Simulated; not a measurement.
A first try at a convergence test of the plane-wave cutoff of Cr, space group Im-3m, using the program through its Python package.

Input file `POSCAR_cr`:
```text
Cr
1.0
  -1.44195000    1.44195000    1.44195000
   1.44195000   -1.44195000    1.44195000
   1.44195000    1.44195000   -1.44195000
Cr
1
Direct
   0.00000000    0.00000000    0.00000000
```

The cells in order, each with its output:

**Cell 1**
```python
from dataclasses import dataclass
import csv

import dft as az
from ase.io import read
```

**Cell 2**
```python
@dataclass(frozen=True)
class Options:
    functional: str = "pbesol"
    mesh: tuple[int, ...] = (16, 16, 16)
    max_iterations: int = 5


settings = Options()
```

**Cell 3**
```python
atoms = read("POSCAR_cr", format="vasp")
crystal = az.Crystal.from_ase(atoms).moments(Cr=3)

[site.symbol for site in crystal.resolved().sites]
```
Output:
```text
['Cr']
```

**Cell 4**
```python
calculation = crystal.calculation()
calculation = calculation.functional(settings.functional)
calculation = calculation.kpoints(mesh=settings.mesh)
calculation = calculation.occupations(az.OccupationsMethod.FERMI_DIRAC, width=150 * az.meV)
calculation = calculation.spin("collinear")
calculation = calculation.scf(max_iterations=settings.max_iterations)
calculation = calculation.stress()
```

**Cell 5**
```python
rows = []
for value in [250, 325, 400, 475, 550]:
    r = calculation.basis(value).run(threads=1, backend="cpu").report
    rows.append((value, r["free_energy_ev"] / len(r["lattice"]["sites"]), r["n_iterations"], sum(r["stress_gpa"][i][i] for i in range(3)) / 3, r["magnetization_mub"], r["n_pw"]))
```
Output:
```text
DeckWarning: basis.ecutwfc = 250 eV is below the records' recommended 420 eV, and the density's cutoff is lower with it unless basis.ecutrho_ratio is high enough to keep the records' density cutoff: compare with a run at a higher cutoff
Traceback (most recent call last):
  File "<cell 5>", line 3, in <module>
    r = calculation.basis(value).run(threads=1, backend="cpu").report
        ~~~~~~~~~~~~~~~~~~~~~~~~~~~~^^^^^^^^^^^^^^^^^^^^^^^^^^
  ...
dft.NonConvergedError: did not converge after 5 iterations: magnetization_residual = 2.63e-5 (threshold 1.00e-7), under the density mixer `msr1`, which `scf.mixing.algorithm: auto` chose by the deck's other keys (type `scf.mixing.algorithm: msr1` to keep it); raise `scf.max_iter`, which need not help a stalled SCF, or adjust the mixing (`scf.mixing`) or, under a smearing, its width (`scf.occupations.width`, in either direction: another width is another result); this SCF holds its density and magnetisation to the symmetry operations that it keeps, and cannot end on a state that breaks one of them: if the state sought breaks one, re-run with `crystal.symmetry.detect: false`, without `crystal.symmetry.time_reversal: true`, on a non-collinear deck whose state breaks time reversal, with `crystal.symmetry.time_reversal: false` beside it (there exact exchange or a DFT+U term alone can polarise the run; a magnetic state wants starting moments), where the deck allows it (that run may end on another state, and need not converge either); the iterations of this SCF solved its open shells (`scf.mixing.spin_hold`): under `scf.lower_state_search: off` none does, but the run then seeks no [...]
```

What is wrong, and how is it mended?

The fault: the SCF is allowed too few iterations. The correction:

```diff
--- before
+++ after
@@
     mesh: tuple[int, ...] = (16, 16, 16)
-    max_iterations: int = 5
 
@@
 calculation = calculation.spin("collinear")
-calculation = calculation.scf(max_iterations=settings.max_iterations)
 calculation = calculation.stress()
```

Notebook, run cell by cell (the value of a cell's last expression is shown):

(earlier cells as before)

In [2]:
```python
@dataclass(frozen=True)
class Options:
    functional: str = "pbesol"
    mesh: tuple[int, ...] = (16, 16, 16)


settings = Options()
```

In [3]:
```python
atoms = read("POSCAR_cr", format="vasp")
crystal = az.Crystal.from_ase(atoms).moments(Cr=3)

[site.symbol for site in crystal.resolved().sites]
```
Out [3]:
```text
['Cr']
```

In [4]:
```python
calculation = crystal.calculation()
calculation = calculation.functional(settings.functional)
calculation = calculation.kpoints(mesh=settings.mesh)
calculation = calculation.occupations(az.OccupationsMethod.FERMI_DIRAC, width=150 * az.meV)
calculation = calculation.spin("collinear")
calculation = calculation.stress()
```

In [5]:
```python
rows = []
for value in [250, 325, 400, 475, 550]:
    r = calculation.basis(value).run(threads=1, backend="cpu").report
    rows.append((value, r["free_energy_ev"] / len(r["lattice"]["sites"]), r["n_iterations"], sum(r["stress_gpa"][i][i] for i in range(3)) / 3, r["magnetization_mub"], r["n_pw"]))
```
```text
DeckWarning: basis.ecutwfc = 250 eV is below the records' recommended 420 eV, and the density's cutoff is lower with it unless basis.ecutrho_ratio is high enough to keep the records' density cutoff: compare with a run at a higher cutoff
RunWarning: the starting moments were not kept: the SCF closed with an absolute magnetisation of 7.6e-7 μB, where they sum to 3 μB in size (1 site). That is at most 0.1 of that sum. Measured as dr2_m measures the in/out step, that magnetisation stands 2.7e-13 eV from none, at or under the dr2_threshold of 1.0e-7 eV: [...]
DeckWarning: basis.ecutwfc = 325 eV is below the records' recommended 420 eV, and the density's cutoff is lower with it unless basis.ecutrho_ratio is high enough to keep the records' density cutoff: compare with a run at a higher cutoff
DeckWarning: basis.ecutwfc = 400 eV is below the records' recommended 420 eV, and the density's cutoff is lower with it unless basis.ecutrho_ratio is high enough to keep the records' density cutoff: compare with a run at a higher cutoff
```

In [6]:
```python
with open("ecut.csv", "w", newline="") as handle:
    writer = csv.writer(handle)
    writer.writerow(["cutoff (eV)", "F/atom (eV)", "iterations", "P (GPa)", "moment (muB)", "plane waves"])
    writer.writerows([round(v, 5) if isinstance(v, float) else v for v in row] for row in rows)

# the last row is the reference
for row in rows[:-1]:
    shift = 1000 * (row[1] - rows[-1][1])
    print(f"{row[0]}: {shift:+.2f} meV/atom" + ("  (within 1 meV)" if abs(shift) < 1 else ""))
```
```text
250: +1734.24 meV/atom
325: +83.26 meV/atom
400: +2.70 meV/atom
475: +1.00 meV/atom
```

File `ecut.csv` afterwards:
```csv
cutoff (eV),F/atom (eV),iterations,P (GPa),moment (muB),plane waves
250,-3347.44052,9,-11.7716,0.0,87
325,-3349.0915,9,-17.65597,-0.0,141
400,-3349.17205,10,-17.29226,0.0,225
475,-3349.17375,10,-17.30661,-0.0,321
550,-3349.17476,10,-17.31851,0.0,369
```

Reading the output:
- The SCF didn't keep the moments it started from (some shrank, vanished or turned); what is printed is the state reached.
- The overall sign of a collinear moment is arbitrary, and semilocal functionals can give small moments to compounds that are paramagnetic.
- A Fermi-Dirac width this large means warm electrons, whose thermal share enters the free energy.
- Pressure is positive in compression.
- Warnings are shown shortened and without file and line.
- Shifts are counted from the last row, which is itself no proven limit.
- Hardware and time: 24 s on 1 thread of Intel(R) Xeon(R) Processor @ 2.30GHz (shared host), peak memory 0.55 GiB.
